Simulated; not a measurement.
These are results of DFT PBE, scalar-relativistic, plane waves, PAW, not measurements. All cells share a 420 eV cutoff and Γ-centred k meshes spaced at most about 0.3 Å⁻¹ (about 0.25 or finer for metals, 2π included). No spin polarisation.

These are static total energies at zero pressure.

Question: Order these relaxed structures of InSb by energy, lowest first, with the energy over the lowest of them.
A. Space group Cmcm (No. 63), orthorhombic, a = 6.097 Å, b = 6.633 Å, c = 5.631 Å. In has 5 Sb at 3.05–3.13 Å, 2 In at 3.37 Å and 1 Sb at 3.51 Å; around Sb lie 5 In at 3.05–3.13 Å, 1 In at 3.51 Å and 2 Sb at 3.59 Å.
B. Space group Pm-3m (No. 221), cubic, a = 3.804 Å. In has 8 Sb at 3.29 Å and 6 In at 3.80 Å; Sb has 8 In at 3.29 Å and 6 Sb at 3.80 Å.

Answer: A (0 meV/atom), B (92 meV/atom). Forms: A Cmcm; B caesium chloride type, Pm-3m. Counting Sb atoms around In (those within 1.25 times the shortest such distance or 1.15 times the sum of covalent radii; a plus sign parts nearer from farther groups): A has In 5+1; B has In 8. Origin: A, reached from a Materials Project cell; B, invented, matching a Materials Project cell. The lowest form computed isn't among them: it has the zinc blende type, space group F-43m (No. 216), 36.5 Å³/atom, is reached from a cell as deposited in COD and lies 136 meV/atom below the best shown.

These runs have no spin–orbit coupling, which can matter for Sb. Cells relaxed within their symmetry can be saddle points. Some candidate types were left out of the draw beforehand, so a known form may be missing.
